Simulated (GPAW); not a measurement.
# TlBr (Pm-3m) in GPAW: dielectric tensor with LDA

Aim: the dielectric tensor of TlBr with LDA.

All numbers are computed with GPAW 26.7.0; they aren't measurements. Logs are shortened: lines on timing, memory, paths and dates and some standing lists are left out, and cuts for length are marked. The log counts tension as positive stress, the text compression.

### Step 1. The crystal as given

It takes space group Pm-3m (No. 221, cubic). The conventional cell has a = 3.980 Å, b = 3.980 Å, c = 3.980 Å, α = 90.00°, β = 90.00°, γ = 90.00°. Around Tl (site symmetry m-3m) lie 8 Br at 3.45 Å. Br (site symmetry m-3m) has 8 Tl at 3.45 Å as nearest neighbours.

### Step 2. Dielectric tensor, LDA

Input file run.py:

```python
import numpy as np
from ase import Atoms
from ase.dft.bandgap import bandgap
from ase.io import write
from gpaw import GPAW, PW
from gpaw.response.df import DielectricFunction

atoms = Atoms(['Tl', 'Br'],
              cell=[[3.98, 0.0, 0.0],
                    [0.0, 3.98, 0.0],
                    [0.0, 0.0, 3.98]],
              scaled_positions=[[0.0, 0.0, 0.0],
                                [0.5, 0.5, 0.5]],
              pbc=True)

calc = GPAW(mode=PW(450),
            xc='LDA',
            kpts={'size': (6, 6, 6), 'gamma': True},
            occupations={'name': 'fermi-dirac', 'width': 0.001},
            nbands=19,
            convergence={'density': 1e-06},
            maxiter=150,
            txt='gpaw.txt')
atoms.calc = calc
energy = atoms.get_potential_energy()
calc.write('gs.gpw')
write('result.traj', atoms)
print(f'Energy: {energy:.6f} eV')
print('Fermi level:', round(calc.get_fermi_level(), 4), 'eV')
print(f'Gap: {bandgap(calc)[0]:.4f} eV, direct: {bandgap(calc, direct=True)[0]:.4f} eV')

for size in [(12, 12, 12), (17, 17, 17)]:
    name = 'x'.join(str(n) for n in size)
    dense = calc.fixed_density(kpts={'size': size, 'gamma': True},
                               nbands=36, convergence={'bands': 30, 'eigenstates': 1e-7},
                               update_fermi_level=True, txt=f'dense-{name}.txt')
    dense.write(f'{name}.gpw', mode='all')
    df = DielectricFunction(f'{name}.gpw', frequencies=np.array([0.0]), hilbert=False, eta=0.001,
                            ecut=80, nbands=30, intraband=False, txt=f'df-{name}.txt')
    for xc in ['RPA', 'LR0.1', 'ALDA_X']:
        for direction in ['x', 'y', 'z', [0, 1, 1], [1, 0, 1], [1, 1, 0]]:
            e0, e = df.get_macroscopic_dielectric_constant(xc=xc, direction=direction)
            print(f'{name} {xc} {direction}: {e0:.4f} without, {e:.4f} with local fields')
```

Potentials or basis: the program's PAW data sets (release 1.2.1) made for this functional, pw.

The run is started by

```bash
$ OMP_NUM_THREADS=1 python run.py
```

gpaw.txt:

```text
__  _  _
 | _ |_)|_||  |
 |__||  | ||/\| - 26.7.0

Input parameters:
  mode=PW(ecut=450.00000000000006),
  convergence={'density': 1e-06},
  kpts=MonkhorstPack(size=(6, 6, 6), gamma=True),
  maxiter=150,
  nbands=19,
  occupations=Occupations(name='fermi-dirac', width=0.001),
  xc=XC(name='LDA')

Diagonalizing LCAO Hamiltonian
Converting LCAO to pw mode
   .---------.
  /|         |
 * |         |
 | |   Br    |
 | |         |
 | .---------.
 |/         /
 Tl--------*

Atoms  # Å, Bohr magnetons
|   | symbol |        x |        y |        z |    initial magnetic moments |
|---|--------|----------|----------|----------|-----------------------------|
| 0 |     Tl | 0.000000 | 0.000000 | 0.000000 | ( 0.0000,  0.0000,  0.0000) |
| 1 |     Br | 1.990000 | 1.990000 | 1.990000 | ( 0.0000,  0.0000,  0.0000) |

Unit cell  # Å
| periodic |        x |        y |        z |  lengths |    angles |
|----------|----------|----------|----------|----------|-----------|
|      yes | 3.980000 | 0.000000 | 0.000000 | 3.980000 | 90.000000 |
|      yes | 0.000000 | 3.980000 | 0.000000 | 3.980000 | 90.000000 |
|      yes | 0.000000 | 0.000000 | 3.980000 | 3.980000 | 90.000000 |

Number of symmetries: 48
Symmetry operations  # r_c * U_cc + t_c -> r_c
|    | kind |            matrix            |
|----|------|------------------------------|
|  0 |  E   |  1, 0, 0,  0, 1, 0,  0, 0, 1 |
|  1 |  σ   |  1, 0, 0,  0, 1, 0,  0, 0,-1 |
|  2 |  σ   |  1, 0, 0,  0, 0, 1,  0, 1, 0 |
|  3 |  C4  |  1, 0, 0,  0, 0, 1,  0,-1, 0 |
|  4 |  C4  |  1, 0, 0,  0, 0,-1,  0, 1, 0 |
|  5 |  σ   |  1, 0, 0,  0, 0,-1,  0,-1, 0 |
|  6 |  σ   |  1, 0, 0,  0,-1, 0,  0, 0, 1 |
|  7 |  C2  |  1, 0, 0,  0,-1, 0,  0, 0,-1 |
|  8 |  σ   |  0, 1, 0,  1, 0, 0,  0, 0, 1 |
|  9 |  C2  |  0, 1, 0,  1, 0, 0,  0, 0,-1 |
| 10 |  C3  |  0, 1, 0,  0, 0, 1,  1, 0, 0 |
| 11 |  S6  |  0, 1, 0,  0, 0, 1, -1, 0, 0 |
| 12 |  S6  |  0, 1, 0,  0, 0,-1,  1, 0, 0 |
| 13 |  C3  |  0, 1, 0,  0, 0,-1, -1, 0, 0 |
| 14 |  C4  |  0, 1, 0, -1, 0, 0,  0, 0, 1 |
| 15 |  S4  |  0, 1, 0, -1, 0, 0,  0, 0,-1 |
| 16 |  C3  |  0, 0, 1,  1, 0, 0,  0, 1, 0 |
| 17 |  S6  |  0, 0, 1,  1, 0, 0,  0,-1, 0 |
| 18 |  σ   |  0, 0, 1,  0, 1, 0,  1, 0, 0 |
| 19 |  C4  |  0, 0, 1,  0, 1, 0, -1, 0, 0 |
| 20 |  C2  |  0, 0, 1,  0,-1, 0,  1, 0, 0 |
| 21 |  S4  |  0, 0, 1,  0,-1, 0, -1, 0, 0 |
| 22 |  S6  |  0, 0, 1, -1, 0, 0,  0, 1, 0 |
| 23 |  C3  |  0, 0, 1, -1, 0, 0,  0,-1, 0 |
| 24 |  S6  |  0, 0,-1,  1, 0, 0,  0, 1, 0 |
| 25 |  C3  |  0, 0,-1,  1, 0, 0,  0,-1, 0 |
| 26 |  C4  |  0, 0,-1,  0, 1, 0,  1, 0, 0 |
| 27 |  σ   |  0, 0,-1,  0, 1, 0, -1, 0, 0 |
| 28 |  S4  |  0, 0,-1,  0,-1, 0,  1, 0, 0 |
| 29 |  C2  |  0, 0,-1,  0,-1, 0, -1, 0, 0 |
| 30 |  C3  |  0, 0,-1, -1, 0, 0,  0, 1, 0 |
| 31 |  S6  |  0, 0,-1, -1, 0, 0,  0,-1, 0 |
| 32 |  C4  |  0,-1, 0,  1, 0, 0,  0, 0, 1 |
| 33 |  S4  |  0,-1, 0,  1, 0, 0,  0, 0,-1 |
| 34 |  S6  |  0,-1, 0,  0, 0, 1,  1, 0, 0 |
| 35 |  C3  |  0,-1, 0,  0, 0, 1, -1, 0, 0 |
| 36 |  C3  |  0,-1, 0,  0, 0,-1,  1, 0, 0 |
| 37 |  S6  |  0,-1, 0,  0, 0,-1, -1, 0, 0 |
| 38 |  σ   |  0,-1, 0, -1, 0, 0,  0, 0, 1 |
| 39 |  C2  |  0,-1, 0, -1, 0, 0,  0, 0,-1 |
| 40 |  σ   | -1, 0, 0,  0, 1, 0,  0, 0, 1 |
| 41 |  C2  | -1, 0, 0,  0, 1, 0,  0, 0,-1 |
| 42 |  C2  | -1, 0, 0,  0, 0, 1,  0, 1, 0 |
| 43 |  S4  | -1, 0, 0,  0, 0, 1,  0,-1, 0 |
| 44 |  S4  | -1, 0, 0,  0, 0,-1,  0, 1, 0 |
| 45 |  C2  | -1, 0, 0,  0, 0,-1,  0,-1, 0 |
| 46 |  C2  | -1, 0, 0,  0,-1, 0,  0, 0, 1 |
| 47 |  i   | -1, 0, 0,  0,-1, 0,  0, 0,-1 |

BZ-sampling:
  Number of BZ points: 216
  Number of IBZ points: 20

  Monkhorst-Pack size: [6, 6, 6]
  Monkhorst-Pack shift: [0.08333333333333333, 0.08333333333333333, 0.08333333333333333]

K-points  # in reciprocal-cell coordinates
|     |                                coordinates |     weight |
|-----|--------------------------------------------|------------|
|   0 | (  0.00000000,   0.00000000,   0.00000000) | 0.00462963 |
|   1 | (  0.16666667,   0.00000000,   0.00000000) | 0.02777778 |
|   2 | (  0.16666667,   0.16666667,   0.00000000) | 0.05555556 |
|   3 | (  0.16666667,   0.16666667,   0.16666667) | 0.03703704 |
|   4 | (  0.33333333,   0.00000000,   0.00000000) | 0.02777778 |
|   5 | (  0.33333333,   0.16666667,   0.00000000) | 0.11111111 |
|   6 | (  0.33333333,   0.16666667,   0.16666667) | 0.11111111 |
|   7 | (  0.33333333,   0.33333333,   0.00000000) | 0.05555556 |
|   8 | (  0.33333333,   0.33333333,   0.16666667) | 0.11111111 |
|   9 | (  0.33333333,   0.33333333,   0.33333333) | 0.03703704 |
| ... |                                            |            |
|  19 | (  0.50000000,   0.50000000,   0.50000000) | 0.00462963 |

Plane wave coefficients: 1406
Cutoff: 450.00000000000006 eV

Spin-components: 1 (collinear spins)
Bands:           19
Projectors:      11
Spin-degeneracy: 2
Datatype:        complex128

Parallelization:
  kpt:    1
  domain: 1
  band:   1

Density:
  Valence electrons: 20.0
  Components: 1
  Grid points: [20 20 20]
  Charge: 0.0  # |e|

Potential:
  Grid points: [20 20 20]

species:
  Tl:
    name:    Thallium
    Z:       81.0
    valence: 13
    core:    68
    charge:  0.0  # [|e|]
    compensation charges:
      type: gauss
      rc: 0.38  # [Å]
      lmax: 2
    cutoffs:
      filter: 2.11  # [Å]
      core: 2.55  # [Å]
    projectors
    | kind |    occ | energy [eV] | rcut [Å] |
    |------|--------|-------------|----------|
    |   6s |  2.000 |      -9.777 |    1.212 |
    |   6p |  1.000 |      -2.584 |    1.270 |
    |   5d | 10.000 |     -15.654 |    1.191 |
    |    s |        |      17.435 |    1.212 |
    |    p |        |      24.627 |    1.270 |
    |    d |        |      11.557 |    1.191 |

    Using partial waves for Tl as LCAO basis

  Br:
    name:    Bromine
    Z:       35.0
    valence: 7
    core:    28
    charge:  0.0  # [|e|]
    compensation charges:
      type: gauss
      rc: 0.35  # [Å]
      lmax: 2
    cutoffs:
      filter: 1.98  # [Å]
      core: 2.38  # [Å]
    projectors
    | kind |    occ | energy [eV] | rcut [Å] |
    |------|--------|-------------|----------|
    |   4s |  2.000 |     -20.306 |    1.111 |
    |   4p |  5.000 |      -8.003 |    1.111 |
    |    s |        |       6.906 |    1.111 |
    |    p |        |      19.208 |    1.111 |
    |    d |        |       0.000 |    1.111 |

    Using partial waves for Br as LCAO basis

Reference energy: -620560.381906  # eV

eigensolver:
  PPCG
  Converge bands: occupied
  niter=2

density mixing:
  MSR1-Mixer
  Pratt-step length: 0.05
  Maximum mixing coefficient: 0.75
  Old densities: 10
  SVD Regularization: 0.005
  Good broyden scale: 1.0
  Trust region scale: 1.0
  Backstep threshold: 4.0
  History deletion threshold: 6.0
  Fourier metric: weight=20.0, sigma=0.015

occupation numbers:
  Fermi-Dirac:
    width: 0.0010  # eV

poisson solver:
  ecut: 3600.0000000000005  # eV

xc functional:
  name: None

convergence criteria:
- Maximum integral of absolute [dens]ity change: 1e-06 electrons / valence electron
- Maximum [total energy] change in last 3 cyles: 0.0005 eV / valence electron
- Maximum integral of absolute [eigenst]ate change: 4e-08 eV^2 / valence electron
maximum number of iterations: 150

SCF iterations
|iter     | |      energy | eigst |  dens |
|---------|-|-------------|-------|-------|
|iter:   1| |   -6.949428 | -0.92 |       |
|iter:   2| |   -6.902554 | -2.93 | -1.39 |
|iter:   3| |   -6.726878 | -2.30 | -1.43 |
|iter:   4| |   -6.724489 | -4.43 | -1.98 |
|iter:   5| |   -6.724191c| -5.12 | -2.42 |
|iter:   6| |   -6.724195c| -6.47 | -3.31 |
|iter:   7| |   -6.724196c| -7.21 | -3.81 |
|iter:   8| |   -6.724197c| -7.77c| -4.80 |
|iter:   9| |   -6.724197c| -8.29c| -5.43 |
|iter:  10| |   -6.724197c| -8.70c| -6.44c|

Converged in 10 steps
Energy contributions relative to reference atoms: (reference = -620560.381906)

Energy contributions:
  Kinetic:           7.562077
  Coulomb:          -8.591720
  Zero:              0.051975
  External:          0.000000
  Xc:               -5.746528
  Entropy:          -0.000000
  Spinorbit:         0.000000
  ----------------------------
  Free energy:      -6.724197
  Extrapolated:     -6.724197

dipole moment: (-16.544444, -16.544444, -16.544444)  # |e|*Ang

Fermi level: 3.609
Eigenvalues  # (at kpt = [0.000, 0.000, 0.000])
| band index |      eig [eV] | occ [0-2] |
|------------|---------------|-----------|
|          0 |       -10.963 |     2.000 |
|        ... |               |           |
|          2 |        -7.227 |     2.000 |
|          3 |        -7.050 |     2.000 |
|          4 |        -7.050 |     2.000 |
|          5 |        -7.050 |     2.000 |
|          6 |        -1.956 |     2.000 |
|          7 |         1.502 |     2.000 |
[... 9 lines left out ...]
|         17 |        16.248 |     0.000 |
|         18 |        16.248 |     0.000 |

Gap: 1.627 eV
Transition (v -> c):
  (s=0, k=10, n=9, [0.50, 0.00, 0.00]) -> (s=0, k=10, n=10, [0.50, 0.00, 0.00])
No difference between direct/indirect transitions
# Writing to gs.gpw (mode='')
```

It took 3.9 min on 1 thread of Arm Neoverse V1, shared host; peak memory 1.4 GiB.

Results:

```
Free energy                             : -6.7242 eV
Band gap on the k mesh                  : 1.63 eV, direct
Electronic dielectric tensor (diagonal) : 6.02
```

Electronic dielectric tensor:
```
6.02 0.00 0.00
0.00 6.02 0.00
0.00 0.00 6.02
```

Caveat: the long-wavelength limit can be off by a per cent or two; spin-orbit coupling is left out, which as a rule narrows the gap of such compounds by several tenths of an eV; an odd mesh through Γ misses points on the zone boundary, where band edges often lie.
